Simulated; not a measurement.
## Strain and the gap of NaHF2 (R-3m)

A 4-atom cell of NaHF2 started from a crystallographic database with hydrogen sites as listed, relaxed with r2SCAN+rVV10 in a PAW code. It is trigonal, R-3m (No. 166); a = 3.395 Å, c = 13.708 Å in the conventional setting, 11.41 Å³ an atom. Around Na lie 6 F at 2.27 Å; around H lie 2 F at 1.13 Å; around F lie 1 H at 1.13 Å and 3 Na at 2.27 Å.

The axes x, y and z are those of this cell:
```
Na H F
1.0
     1.69772    0.98018    4.56924
    -1.69772    0.98018    4.56924
     0.00000   -1.96035    4.56924
Na H F
1 1 2
Direct
  0.00000 0.00000 0.00000
  0.50000 0.50000 0.50000
  0.41724 0.41724 0.41724
  0.58276 0.58276 0.58276
```

Unstrained: The PBE gap is indirect, 7.137 eV (T to Γ), below the direct gap of 7.308 eV at Γ. r2SCAN gives an indirect gap of 7.881 eV, from T to Γ; the least direct gap is 7.973 eV at Γ. The HSE06 gap is direct at Γ: 9.315 eV. Meshes: PBE 8×8×8, r2SCAN 8×8×8, HSE06 6×6×6. Strains are changes of length per length, and xy shears are angles. After each strain the atoms were relaxed again with r2SCAN+rVV10 within the symmetry that the strain leaves, so tilts or polar shifts that break it weren't tested; points keep the names that they have in the unstrained zone. The values are computed, spin-unpolarised, and not measurements.

Changes of the least gap in eV (an overlap counts as a negative gap):
```
                                                       strain  volume change (%)  space group     PBE  r2SCAN   HSE06
epitaxial -5.29 % in the xy plane, free normal strain +3.26 %               -7.4         R-3m  +0.237  +0.258  +0.314
                                     uniaxial +3.89 % along z               +3.9         R-3m  -0.167  -0.146  -0.132
                            isotropic -3.98 % on every length              -11.5         R-3m  +0.456  +0.436  +0.454
                 xy shear, engineering strain (angle) -2.02 %                0.0          P-1  -0.018  -0.018  -0.002
```

Epitaxial -5.29 % in the xy plane, free normal strain +3.26 %. HSE06: the gap goes from 9.315 to 9.629 eV (+0.314 eV); it turns from direct (Γ) to indirect (T → Γ). Stress change with PBE, compression positive: xx +3.71, yy +3.71, zz +0.60 GPa.

Uniaxial +3.89 % along z, other directions held. HSE06: the gap goes from 9.315 to 9.183 eV (-0.132 eV); it turns from direct (Γ) to indirect (T → Γ). Stress change with PBE, compression positive: xx -1.37, yy -1.37, zz -4.39 GPa.

Isotropic -3.98 % on every length. HSE06: the gap goes from 9.315 to 9.769 eV (+0.454 eV). Stress change with PBE, compression positive: xx +6.91, yy +6.91, zz +10.67 GPa. For HSE06, dE_g/d ln V = -3.7 eV over this step.

Xy shear, engineering strain (angle) -2.02 %. HSE06: the gap goes from 9.315 to 9.313 eV (-0.002 eV). Stress change with PBE, compression positive: xx -0.01, yy 0.00, zz -0.01, xy +0.27 GPa.

Wall times with 4 atoms in the input: PBE single point (5 runs), 0.9 to 2.8 s each; r2SCAN single point (5 runs), 2 to 7.3 s each; HSE06 single point (5 runs), 29 to 57 s each. They ran on 4 threads of Arm Neoverse V1. Launch command: `dft run input.yaml --threads 4 --pin off --max-ram 4608MiB --backend cpu --events-out ev --progress --plain --runs-dir out`. This isn't a like-for-like benchmark. The hosts were shared, and the program was a development build.
